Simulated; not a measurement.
# Co: what the functional changes

How much do pressure and electronic structure of Co hang on the functional? The cell is held and solved under LDA, PBEsol, r²SCAN.

The COD cell was measured well above room temperature, so it is larger than a cold one.

Computed with an electronic-structure code (DFT, scalar-relativistic, functionals as named in each step, unless a step's input says otherwise).

## (1) The system as given

Symmetry: Fm-3m, No. 225, cubic system. The conventional cell has a = 3.591 Å, b = 3.591 Å, c = 3.591 Å, α = 90.00°, β = 90.00°, γ = 90.00°. Co (site symmetry m-3m) has 12 Co at 2.54 Å as nearest neighbours.

Structure file:

```
Co
1.0
     0.00000    1.79570    1.79570
     1.79570    0.00000    1.79570
     1.79570    1.79570    0.00000
Co
1
Direct
  0.00000 0.00000 0.00000
```

## (2) LDA, LAPW

input.yaml

```yaml
crystal:
  lattice:
    - [0.0, 1.7957, 1.7957]
    - [1.7957, 0.0, 1.7957]
    - [1.7957, 1.7957, 0.0]
  atoms:
    - { symbol: Co, position: [0.0, 0.0, 0.0], spin: 2.0 }
magnetization:
  spin_polarized: true
kpoints:
  mp_grid: { grid: [16, 16, 16] }
  band_path:
    path:
      - [0.0, 0.0, 0.0]
      - [0.5, 0.0, 0.5]
      - [0.625, 0.25, 0.625]
      - [0.375, 0.375, 0.75]
      - [0.0, 0.0, 0.0]
      - [0.5, 0.5, 0.5]
      - [0.5, 0.25, 0.75]
      - [0.5, 0.0, 0.5]
    npoints: 5
scf:
  occupations: { method: fermi_dirac, width: 0.08 }
hamiltonian:
  xc: lda
  pseudopotentials: { kind: all_electron, lapw: { basis_error: 0.001 } }
output:
  forces: true
  stress: true
  eigenvalues: true
```

Standard output, cut to the lines that bear on the results:

```text
LAPW: plane waves up to 8.790 Å⁻¹, error target 1.0e-3 eV per atom; small_component_spin mean_spin; Co in spheres of 1.270 Å, 17 of its electrons in bands, Dirac shells []
[...]
Pseudopotentials: kind: all_electron
Pseudopotential: Co, LAPW, valence charge 17, Koelling and Harmon's equation, gaussian nucleus
Functional definition: SPW92
[...]
Crystal: 1 atoms, lattice volume = 11.581 Å³
Basis set: ecut = 294.3730587915227 eV, 137 PW (Γ), exchange–correlation at level 2
Bands: 14, of which v1, the nominal top of the filled ones, is band 9 counted from 1 (8 counted from 0)
Symmetry: 48 space group operations
Space group: Fm-3m (ITA 225), of the structure as read, at distance tolerance 2.3e-5 Å
Magnetic group: BNS 225.116 (UNI 1618), of the structure as read, at distance tolerance 2.3e-5 Å
k-points: 145 of 4096
[...]
Starting moments: Σ|m| = 2 μB on 1 of 1 site
[...]
SCF iter   1: F=—  HF=-37854.093320 eV  |F-HF|=—  |Δ(HF+E_count)|=         —  Δρ=1.53e-2 (↑1.48e-2 ↓1.53e-2)  dr2=3.42e-3  dr2_m=2.27e-2  M=1.665 μB ∫|m|=1.718 μB  β_m=0.30  ethr=1.99e-5  ⟨swp⟩=3.8  Hψ=32370  notcnv=0
[...]
the basis was enlarged: its passes take 261.9 KiB over the memory plan, 2 of 2 planned eigensolver slots
[...]
SCF iter   8: F=-37854.133864 eV  HF=-37854.133864 eV  |F-HF|=5.02e-10  |Δ(HF+E_count)|=  4.73e-10  Δρ=3.00e-7 (↑2.90e-7 ↓3.00e-7)  dr2=2.12e-11  dr2_m=4.13e-13  M=1.636 μB ∫|m|=1.751 μB  ethr=1.00e-12  ⟨swp⟩=2.5  Hψ=10946  notcnv=0
[...]
NSCF: frozen V_eff on 36 k-points
SCF converged after 8 iterations
Magnetization: 1.6363 μB (9.3182 up, 7.6818 down)
Absolute magnetization: 1.7506 μB (∫|ρ↑−ρ↓|)
Spin contamination: 0.0213 ħ² per cell (⟨S²⟩ above its minimum at these occupations)
Per-site moments (μB) at R_I (Å): [(1.6753731088215034, 1.2697516280559031)]
Free energy (F): -37854.133864 eV
[...]
E sigma→0 (E₀):  -37854.119919 eV
Entropy (-TS):   -0.027890 eV (-27.890 meV/atom)
Fermi energy:    17.257195 eV
[...]
--- Forces (eV/Å), atoms counted from 1 ---
  atom   1  Co     0.00000000    -0.00000000     0.00000000
[...]
--- Stress (GPa, compression-positive) ---
      -27.434808       0.000000       0.000000
        0.000000     -27.434808       0.000000
        0.000000       0.000000     -27.434808
  P = ⅓ Tr σ = -27.4348 GPa (-274.348 kbar)
--- Band table (eV; the first three rows and the last of 290) ---
  k-point 0 ↑: bands = ["-77.9459", "-41.4582", "-41.4582", "-41.4582", "8.5261", "14.7172", "14.7172", "14.7172", "15.7314", "15.7314", "39.5182", "43.3980", "43.3980", "43.3980"]
[...]
```

Wall time 23 s (1 thread, shared host).

Result: pressure -27.43 GPa; no gap; spin moments Co 1.68 μB.

## (3) LDA, PAW

Changes to input.yaml since step 2:

```diff
@@ -26,3 +26,3 @@
   xc: lda
-  pseudopotentials: { kind: all_electron, lapw: { basis_error: 0.001 } }
+  pseudopotentials: { kind: paw }
 output:
@@ -31 +31,2 @@
   eigenvalues: true
+  efg: { contact_densities: true }
```

Standard output:

```text
Engine: dft
Pseudopotentials: kind: paw
Pseudopotential: Co, paw, valence charge 17, recommended cutoff 420 eV (normal)
[... 1 set-up line as earlier in the session ...]
  exchange = slater_x
  correlation = pw_c
Crystal: 1 atoms, lattice volume = 11.581 Å³
Basis set: ecut = 420 eV, 259 PW (Γ)
Bands: 14, of which v1, the nominal top of the filled ones, is band 9 counted from 1 (8 counted from 0)
[... 2 set-up lines as earlier in the session ...]
Magnetic group: BNS 225.116 (UNI 1618), of the structure as read, at distance tolerance 2.3e-5 Å
k-points: 145 of 4096
Non-local potential: Co, projectors of the file, l = 0: 3, l = 1: 2, l = 2: 3, l = 3: 1
PAW form: soft (Blöchl's): semilocal exchange-correlation on the pseudo side does not see the compensation charge
PAW frozen core: Co, regenerated for the run's functional, and the local potential with it (the file was generated under x = pbe(κ = 0.804, μ = 0.2195149727645171), c = pbe(β = 0.06672455060314922))
PAW one-centre angular grid: Co, 590 points (default); XC on 64 Gauss nodes
Initial density: superposition of atomic densities (chi_scale 0.1, normalization cell)
Starting moments: Σ|m| = 2 μB on 1 of 1 site
Initial wavefunctions: pseudopotential atomic-orbital guess
Functional: x = slater, c = lda
SCF iter   1: F=—  HF=-5062.453509 eV  |F-HF|=—  |Δ(HF+E_count)|=         —  Δρ=9.14e-2 (↑6.07e-2 ↓9.14e-2)  dr2=1.47e0  dr2_m=3.71e-2  M=1.798 μB ∫|m|=1.856 μB  β_m=0.30  ethr=3.10e-3  ⟨swp⟩=5.3  Hψ=19955  notcnv=0
Mixer restart at iter 1: flushing history
preconditioner: auto → none  [metal: Δε(μ)=0.015 eV  Ē_g=14.507 eV  σ=0.080 eV  W_gap=0.05  n_scr=0 (ndim 8)  ℏωp=32.7 eV  f_vac=0.000  D(μ)=1.20/eV (n_scr^D=14)]
SCF iter   2: F=—  HF=-5061.881678 eV  |F-HF|=—  |Δ(HF+E_count)|=   5.72e-1  Δρ=4.10e-2 (↑4.10e-2 ↓1.23e-2)  dr2=1.32e-1  dr2_m=3.55e-2  M=1.794 μB ∫|m|=1.866 μB  β_m=0.27  ethr=3.10e-3  ⟨swp⟩=3.0  Hψ=10309  notcnv=0  defer=92
SCF iter   3: F=—  HF=-5062.117540 eV  |F-HF|=—  |Δ(HF+E_count)|=   2.36e-1  Δρ=1.73e-2 (↑1.73e-2 ↓9.89e-3)  dr2=8.47e-3  dr2_m=1.71e-2  M=1.777 μB ∫|m|=1.855 μB  β_m=0.53  ethr=7.77e-4  ⟨swp⟩=2.5  Hψ=7676  notcnv=0  defer=90
SCF iter   4: F=—  HF=-5062.535431 eV  |F-HF|=—  |Δ(HF+E_count)|=   4.18e-1  Δρ=1.61e-2 (↑5.90e-3 ↓1.61e-2)  dr2=2.80e-2  dr2_m=6.21e-3  M=1.689 μB ∫|m|=1.791 μB  β_m=0.77  ethr=4.98e-5  ⟨swp⟩=2.0  Hψ=8201  notcnv=0  defer=89
SCF iter   5: F=—  HF=-5062.583502 eV  |F-HF|=—  |Δ(HF+E_count)|=   4.81e-2  Δρ=1.34e-2 (↑6.86e-3 ↓1.34e-2)  dr2=2.78e-2  dr2_m=1.98e-3  M=1.666 μB ∫|m|=1.774 μB  β_m=0.88  ethr=4.98e-5  ⟨swp⟩=1.3  Hψ=5636  notcnv=0  defer=89
SCF iter   6: F=—  HF=-5062.605884 eV  |F-HF|=—  |Δ(HF+E_count)|=   2.24e-2  Δρ=1.75e-3 (↑1.75e-3 ↓5.81e-4)  dr2=1.14e-4  dr2_m=1.37e-4  M=1.637 μB ∫|m|=1.751 μB  β_m=0.89  ethr=4.98e-5  ⟨swp⟩=2.0  Hψ=8249  notcnv=0  defer=103
SCF iter   7: F=—  HF=-5062.605875 eV  |F-HF|=—  |Δ(HF+E_count)|=   8.92e-6  Δρ=7.64e-4 (↑7.64e-4 ↓3.52e-4)  dr2=1.17e-5  dr2_m=3.22e-5  M=1.637 μB ∫|m|=1.751 μB  β_m=0.95  ethr=6.70e-7  ⟨swp⟩=1.2  Hψ=5204  notcnv=0  defer=103
SCF iter   8: F=—  HF=-5062.605871 eV  |F-HF|=—  |Δ(HF+E_count)|=   4.48e-6  Δρ=2.18e-5 (↑1.98e-5 ↓2.18e-5)  dr2=2.05e-10  dr2_m=4.59e-8  M=1.637 μB ∫|m|=1.751 μB  β_m=0.93  ethr=6.90e-8  ⟨swp⟩=2.0  Hψ=5483  notcnv=0  defer=103
SCF iter   9: F=—  HF=-5062.605871 eV  |F-HF|=—  |Δ(HF+E_count)|=   1.32e-8  Δρ=4.90e-6 (↑4.90e-6 ↓4.71e-6)  dr2=5.13e-9  dr2_m=6.25e-12  M=1.637 μB ∫|m|=1.751 μB  β_m=0.97  ethr=1.20e-12  ⟨swp⟩=3.0  Hψ=8029  notcnv=0  defer=103
SCF iter  10: F=-5062.605871 eV  HF=-5062.605871 eV  |F-HF|=1.07e-10  |Δ(HF+E_count)|=  3.19e-10  Δρ=1.01e-6 (↑3.29e-7 ↓1.01e-6)  dr2=1.31e-10  dr2_m=1.56e-11  M=1.637 μB ∫|m|=1.751 μB  ethr=1.20e-12  ⟨swp⟩=2.2  Hψ=13216  notcnv=0
SCF 1 converged in 10 iterations: F = -5062.605871 eV  dr2 = 1.31e-10
NSCF: frozen V_eff on 36 k-points
SCF converged after 10 iterations
Magnetization: 1.6367 μB (9.3184 up, 7.6816 down)
Absolute magnetization: 1.7512 μB (∫|ρ↑−ρ↓|, with the PAW one-centre terms)
Spin contamination: 0.0212 ħ² per cell (⟨S²⟩ above its minimum at these occupations)
Per-site moments (μB) at R_I (Å): [(1.689444862456414, 1.047545108755764)]
Free energy (F): -5062.605871 eV
Harris-Foulkes:  -5062.605871 eV  (|F-HF|=1.07e-10)
Internal energy: -5062.577998 eV  (E = F + TS)
E sigma→0 (E₀):  -5062.591935 eV
Entropy (-TS):   -0.027873 eV (-27.873 meV/atom)
Fermi energy:    16.893724 eV
--- Per-component energies (eV) ---
  E_band       = -269.665279
  E_kinetic    = 451.760419
  E_local      = -2928.988562  (includes V_loc(G=0)·N_el)
  E_nonlocal   = 459.425972
  E_hartree    = 1219.846622
  E_xc         = -156.714238
  E_vxc        = -203.433005  (∫ρ·V_xc dr)
  E_paw        = -1451.995772  (= ΣΔE_a)
  E_vpaw       = -488.124177  (= ΣTr[D̂ρ^β])
  E_aug_tail   = 0.000025  (compensation charges beyond the density's cutoff)
  E_ewald      = -2656.330715
  E_core_change = 0.418251  (= ΣΔE_core)
  E_smearing   = -0.027873  (= −TS)
  E_closure    = -0.000000  (closes the sum)
  Σ components = -5062.605871   (vs F -5062.605871, Δ=0.00e0)
--- Forces (eV/Å), atoms counted from 1 ---
  atom   1  Co    -0.00000000     0.00000000    -0.00000000
  max |Σ_I F_I| component: 4.52e-32 eV/Å
--- Stress (GPa, compression-positive) ---
      -27.337167      -0.000000      -0.000000
       -0.000000     -27.337167       0.000000
       -0.000000      -0.000000     -27.337167
  P = ⅓ Tr σ = -27.3372 GPa (-273.372 kbar)
--- PAW observables at the nuclei: V_zz in 10²¹ V/m², potentials from the cell's mean, atoms counted from 1 ---
  atom   1  Co V_zz =    +0.000000   η = 0.0000   by run symmetry: forbidden
            electrostatic potential = -3391.009110 V   contact ρ = 114056.422422 e/Å³   contact ρ_s (e/Å³): all electrons -3.176993, valence +1.333499
--- Band table (eV; the first three rows and the last of 290) ---
  k-point 0 ↑: bands = ["-78.3260", "-41.8282", "-41.8282", "-41.8282", "8.1521", "14.3511", "14.3511", "14.3511", "15.3681", "15.3681", "39.1720", "42.8996", "42.8996", "42.8996"]
  k-point 1 ↑: bands = ["-78.3243", "-41.8383", "-41.8296", "-41.8296", "8.3003", "14.3113", "14.3862", "14.3862", "15.3537", "15.3537", "38.7486", "41.2617", "42.5882", "42.5882"]
  k-point 2 ↑: bands = ["-78.3197", "-41.8669", "-41.8337", "-41.8337", "8.7355", "14.2068", "14.4716", "14.4716", "15.3292", "15.3292", "36.6418", "40.2228", "41.9972", "41.9972"]
  k-point 144 ↓: bands = ["-76.2892", "-40.0897", "-40.0897", "-40.0104", "14.0995", "14.9793", "14.9793", "17.0100", "18.1539", "24.9657", "24.9657", "27.2782", "28.0522", "45.9088"]
```

Run time: 7.5 s. Hardware: 1 thread, shared host.

In short: pressure -27.34 GPa; no gap; spin moments Co 1.69 μB.

## (4) PBEsol, LAPW

Changes to input.yaml since step 3:

```diff
@@ -25,4 +25,4 @@
 hamiltonian:
-  xc: lda
-  pseudopotentials: { kind: paw }
+  xc: pbesol
+  pseudopotentials: { kind: all_electron, lapw: { basis_error: 0.001 } }
 output:
@@ -31,2 +31 @@
   eigenvalues: true
-  efg: { contact_densities: true }
```

Standard output, cut to the lines that bear on the results:

```text
LAPW: plane waves up to 8.786 Å⁻¹, error target 1.0e-3 eV per atom; small_component_spin mean_spin; Co in spheres of 1.270 Å, 17 of its electrons in bands, Dirac shells []
[...]
[... 2 set-up lines as earlier in the session ...]
Functional definition: PBEsol
[...]
Crystal: 1 atoms, lattice volume = 11.581 Å³
Basis set: ecut = 294.1132914903471 eV, 137 PW (Γ), exchange–correlation at level 2
Bands: 14, of which v1, the nominal top of the filled ones, is band 9 counted from 1 (8 counted from 0)
[... 2 set-up lines as earlier in the session ...]
Magnetic group: BNS 225.116 (UNI 1618), of the structure as read, at distance tolerance 2.3e-5 Å
k-points: 145 of 4096
[...]
Starting moments: Σ|m| = 2 μB on 1 of 1 site
[...]
NSCF: frozen V_eff on 36 k-points
SCF converged after 8 iterations
Magnetization: 1.6974 μB (9.3487 up, 7.6513 down)
Absolute magnetization: 1.8459 μB (∫|ρ↑−ρ↓|)
Spin contamination: 0.0279 ħ² per cell (⟨S²⟩ above its minimum at these occupations)
Per-site moments (μB) at R_I (Å): [(1.746093657210844, 1.2697516280559025)]
Free energy (F): -37884.343687 eV
[...]
E sigma→0 (E₀):  -37884.330128 eV
Entropy (-TS):   -0.027117 eV (-27.117 meV/atom)
Fermi energy:    17.572798 eV
[...]
--- Forces (eV/Å), atoms counted from 1 ---
  atom   1  Co     0.00000000    -0.00000000    -0.00000000
[...]
--- Stress (GPa, compression-positive) ---
      -19.649600      -0.000000      -0.000000
       -0.000000     -19.649600      -0.000000
       -0.000000      -0.000000     -19.649600
  P = ⅓ Tr σ = -19.6496 GPa (-196.496 kbar)
--- Band table (eV; the first three rows and the last of 290) ---
  k-point 0 ↑: bands = ["-78.2871", "-41.5328", "-41.5328", "-41.5328", "8.7613", "14.9145", "14.9145", "14.9145", "15.8645", "15.8645", "39.7376", "43.6535", "43.6535", "43.6535"]
[...]
```

Run time: 24 s. Hardware: 1 thread, shared host.

In short: pressure -19.65 GPa; no gap; spin moments Co 1.75 μB.

## (5) PBEsol, PAW

Changes to input.yaml since step 4:

```diff
@@ -26,3 +26,3 @@
   xc: pbesol
-  pseudopotentials: { kind: all_electron, lapw: { basis_error: 0.001 } }
+  pseudopotentials: { kind: paw }
 output:
@@ -31 +31,2 @@
   eigenvalues: true
+  efg: { contact_densities: true }
```

Standard output:

```text
[... 4 set-up lines as earlier in the session ...]
  exchange = pbesol_x
  correlation = pbesol_c
Crystal: 1 atoms, lattice volume = 11.581 Å³
Basis set: ecut = 420 eV, 259 PW (Γ), exchange–correlation on 36×36×36 points (8 copies of the dense FFT grid, shifted against one another)
Bands: 14, of which v1, the nominal top of the filled ones, is band 9 counted from 1 (8 counted from 0)
[... 2 set-up lines as earlier in the session ...]
Magnetic group: BNS 225.116 (UNI 1618), of the structure as read, at distance tolerance 2.3e-5 Å
k-points: 145 of 4096
[... 5 set-up lines as earlier in the session ...]
Starting moments: Σ|m| = 2 μB on 1 of 1 site
[... 1 set-up line as earlier in the session ...]
Functional: x = pbesol(κ = 0.804, μ = 0.12345679012345678), c = pbesol(β = 0.046)
SCF iter   1: F=—  HF=-5092.815947 eV  |F-HF|=—  |Δ(HF+E_count)|=         —  Δρ=9.87e-2 (↑5.26e-2 ↓9.87e-2)  dr2=1.50e0  dr2_m=6.56e-2  M=1.841 μB ∫|m|=1.912 μB  β_m=0.30  ethr=3.10e-3  ⟨swp⟩=5.2  Hψ=19856  notcnv=0
Mixer restart at iter 1: flushing history
preconditioner: auto → none  [metal: Δε(μ)=0.022 eV  Ē_g=14.523 eV  σ=0.080 eV  W_gap=0.07  n_scr=0 (ndim 8)  ℏωp=32.7 eV  f_vac=0.000  D(μ)=1.08/eV (n_scr^D=14)]
SCF iter   2: F=—  HF=-5092.225446 eV  |F-HF|=—  |Δ(HF+E_count)|=   5.91e-1  Δρ=4.42e-2 (↑4.42e-2 ↓1.09e-2)  dr2=1.22e-1  dr2_m=4.91e-2  M=1.820 μB ∫|m|=1.910 μB  β_m=0.27  ethr=3.10e-3  ⟨swp⟩=3.0  Hψ=10303  notcnv=0  defer=89
SCF iter   3: F=—  HF=-5092.454555 eV  |F-HF|=—  |Δ(HF+E_count)|=   2.29e-1  Δρ=2.08e-2 (↑2.08e-2 ↓1.24e-2)  dr2=8.12e-3  dr2_m=2.64e-2  M=1.808 μB ∫|m|=1.905 μB  β_m=0.56  ethr=7.20e-4  ⟨swp⟩=2.6  Hψ=7990  notcnv=0  defer=87
SCF iter   4: F=—  HF=-5092.856841 eV  |F-HF|=—  |Δ(HF+E_count)|=   4.02e-1  Δρ=1.23e-2 (↑7.77e-3 ↓1.23e-2)  dr2=2.74e-2  dr2_m=1.82e-3  M=1.740 μB ∫|m|=1.871 μB  β_m=0.78  ethr=4.78e-5  ⟨swp⟩=2.0  Hψ=8228  notcnv=0  defer=86
SCF iter   5: F=—  HF=-5092.894994 eV  |F-HF|=—  |Δ(HF+E_count)|=   3.82e-2  Δρ=8.59e-3 (↑6.16e-3 ↓8.59e-3)  dr2=1.48e-2  dr2_m=4.35e-4  M=1.716 μB ∫|m|=1.856 μB  β_m=0.89  ethr=4.78e-5  ⟨swp⟩=2.1  Hψ=6811  notcnv=0  defer=86
SCF iter   6: F=—  HF=-5092.904262 eV  |F-HF|=—  |Δ(HF+E_count)|=   9.27e-3  Δρ=2.70e-4 (↑2.57e-4 ↓2.70e-4)  dr2=1.78e-5  dr2_m=1.07e-6  M=1.696 μB ∫|m|=1.844 μB  β_m=0.94  ethr=4.78e-5  ⟨swp⟩=2.4  Hψ=7690  notcnv=0  defer=102
SCF iter   7: F=—  HF=-5092.904275 eV  |F-HF|=—  |Δ(HF+E_count)|=   1.25e-5  Δρ=9.91e-5 (↑9.91e-5 ↓7.87e-5)  dr2=8.86e-7  dr2_m=5.18e-7  M=1.696 μB ∫|m|=1.844 μB  β_m=0.97  ethr=1.05e-7  ⟨swp⟩=1.9  Hψ=5562  notcnv=0  defer=102
SCF iter   8: F=—  HF=-5092.904275 eV  |F-HF|=—  |Δ(HF+E_count)|=   3.09e-7  Δρ=1.06e-4 (↑4.70e-5 ↓1.06e-4)  dr2=9.75e-7  dr2_m=1.09e-7  M=1.696 μB ∫|m|=1.844 μB  β_m=0.82  ethr=5.21e-9  ⟨swp⟩=2.4  Hψ=5964  notcnv=0  defer=102
SCF iter   9: F=—  HF=-5092.904275 eV  |F-HF|=—  |Δ(HF+E_count)|=   1.05e-7  Δρ=2.14e-5 (↑1.38e-5 ↓2.14e-5)  dr2=5.89e-8  dr2_m=2.10e-9  M=1.696 μB ∫|m|=1.844 μB  β_m=0.91  ethr=5.21e-9  ⟨swp⟩=1.8  Hψ=5517  notcnv=0  defer=102
SCF iter  10: F=-5092.904275 eV  HF=-5092.904275 eV  |F-HF|=7.56e-9  |Δ(HF+E_count)|=   5.35e-9  Δρ=8.91e-6 (↑3.95e-6 ↓8.91e-6)  dr2=9.72e-9  dr2_m=7.41e-10  M=1.696 μB ∫|m|=1.844 μB  ethr=3.46e-10  ⟨swp⟩=3.4  Hψ=13691  notcnv=0
SCF 1 converged in 10 iterations: F = -5092.904275 eV  dr2 = 9.72e-9
NSCF: frozen V_eff on 36 k-points
SCF converged after 10 iterations
Magnetization: 1.6960 μB (9.3480 up, 7.6520 down)
Absolute magnetization: 1.8442 μB (∫|ρ↑−ρ↓|, with the PAW one-centre terms)
Spin contamination: 0.0279 ħ² per cell (⟨S²⟩ above its minimum at these occupations)
Per-site moments (μB) at R_I (Å): [(1.7637527914977438, 1.047545108755764)]
Free energy (F): -5092.904275 eV
Harris-Foulkes:  -5092.904275 eV  (|F-HF|=7.56e-9)
Internal energy: -5092.877105 eV  (E = F + TS)
E sigma→0 (E₀):  -5092.890690 eV
Entropy (-TS):   -0.027170 eV (-27.170 meV/atom)
Fermi energy:    17.208567 eV
--- Per-component energies (eV) ---
  E_band       = -268.122548
  E_kinetic    = 451.552810
  E_local      = -2924.111375  (includes V_loc(G=0)·N_el)
  E_nonlocal   = 455.930906
  E_hartree    = 1219.093315
  E_xc         = -156.888328
  E_vxc        = -203.356781  (∫ρ·V_xc dr)
  E_paw        = -1482.312187  (= ΣΔE_a)
  E_vpaw       = -486.331703  (= ΣTr[D̂ρ^β])
  E_aug_tail   = 0.000050  (compensation charges beyond the density's cutoff)
  E_ewald      = -2656.330715
  E_core_change = 0.188419  (= ΣΔE_core)
  E_smearing   = -0.027170  (= −TS)
  E_closure    = 0.000000  (closes the sum)
  Σ components = -5092.904275   (vs F -5092.904275, Δ=0.00e0)
--- Forces (eV/Å), atoms counted from 1 ---
  atom   1  Co    -0.00000000     0.00000000    -0.00000000
  max |Σ_I F_I| component: 1.48e-31 eV/Å
--- Stress (GPa, compression-positive) ---
      -19.631579      -0.000000      -0.000000
        0.000000     -19.631579       0.000000
       -0.000000      -0.000000     -19.631579
  P = ⅓ Tr σ = -19.6316 GPa (-196.316 kbar)
--- PAW observables at the nuclei: V_zz in 10²¹ V/m², potentials from the cell's mean, atoms counted from 1 ---
  atom   1  Co V_zz =    +0.000000   η = 0.0000   by run symmetry: forbidden
            electrostatic potential = -3391.079318 V   contact ρ = 114443.327000 e/Å³   contact ρ_s (e/Å³): all electrons -3.342207, valence +1.394194
--- Band table (eV; the first three rows and the last of 290) ---
  k-point 0 ↑: bands = ["-78.6551", "-41.8944", "-41.8944", "-41.8944", "8.3886", "14.5497", "14.5497", "14.5497", "15.5084", "15.5084", "39.3940", "43.1649", "43.1649", "43.1649"]
  k-point 1 ↑: bands = ["-78.6534", "-41.9043", "-41.8958", "-41.8958", "8.5368", "14.5102", "14.5844", "14.5844", "15.4942", "15.4942", "38.9722", "41.5138", "42.8530", "42.8530"]
  k-point 2 ↑: bands = ["-78.6489", "-41.9324", "-41.8998", "-41.8998", "8.9720", "14.4068", "14.6679", "14.6679", "15.4712", "15.4712", "36.8768", "40.4488", "42.2626", "42.2626"]
  k-point 144 ↓: bands = ["-76.4754", "-39.9972", "-39.9972", "-39.9189", "14.3855", "15.2425", "15.2425", "17.3706", "18.4676", "25.1431", "25.1431", "27.4308", "28.3498", "46.0395"]
```

Wall time 7.7 s (1 thread, shared host).

Result: pressure -19.63 GPa; no gap; spin moments Co 1.76 μB.

## (6) r²SCAN, LAPW

Changes to input.yaml since step 5:

```diff
@@ -25,4 +25,4 @@
 hamiltonian:
-  xc: pbesol
-  pseudopotentials: { kind: paw }
+  xc: r2scan
+  pseudopotentials: { kind: all_electron, lapw: { basis_error: 0.001 } }
 output:
@@ -31,2 +31 @@
   eigenvalues: true
-  efg: { contact_densities: true }
```

Standard output, cut to the lines that bear on the results:

```text
LAPW: plane waves up to 8.786 Å⁻¹, error target 1.0e-3 eV per atom; small_component_spin mean_spin; Co in spheres of 1.270 Å, 17 of its electrons in bands, Dirac shells []
[...]
[... 2 set-up lines as earlier in the session ...]
Functional definition: r2SCAN
[...]
Crystal: 1 atoms, lattice volume = 11.581 Å³
Basis set: ecut = 294.1021889776822 eV, 137 PW (Γ), exchange–correlation at level 3
Bands: 14, of which v1, the nominal top of the filled ones, is band 9 counted from 1 (8 counted from 0)
[... 2 set-up lines as earlier in the session ...]
Magnetic group: BNS 225.116 (UNI 1618), of the structure as read, at distance tolerance 2.3e-5 Å
k-points: 145 of 4096
[...]
Starting moments: Σ|m| = 2 μB on 1 of 1 site
[...]
SCF converged after 13 iterations
Magnetization: 1.8555 μB (9.4278 up, 7.5722 down)
Absolute magnetization: 2.1117 μB (∫|ρ↑−ρ↓|)
Spin contamination: 0.0624 ħ² per cell (⟨S²⟩ above its minimum at these occupations)
Per-site moments (μB) at R_I (Å): [(1.9361834872489805, 1.2697516280559002)]
Free energy (F): -37924.088624 eV
[...]
E sigma→0 (E₀):  -37924.081594 eV
Entropy (-TS):   -0.014061 eV (-14.061 meV/atom)
Fermi energy:    17.947336 eV
[...]
--- Forces (eV/Å), atoms counted from 1 ---
  atom   1  Co     0.00000000    -0.00000000     0.00000000
[...]
--- Stress (GPa, compression-positive) ---
      -11.808070       0.000000      -0.000000
        0.000000     -11.808070      -0.000000
       -0.000000      -0.000000     -11.808070
  P = ⅓ Tr σ = -11.8081 GPa (-118.081 kbar)
--- Band table (eV; the first three rows and the last of 290) ---
  k-point 0 ↑: bands = ["-82.6020", "-44.2880", "-44.2880", "-44.2880", "8.5644", "14.5817", "14.5817", "14.5817", "15.0160", "15.0160", "40.6759", "44.7557", "44.7557", "44.7557"]
[...]
```

It took 55 s on 1 thread, shared host.

Read from it: pressure -11.81 GPa; no gap; spin moments Co 1.94 μB.

[end of part 1 of 2]
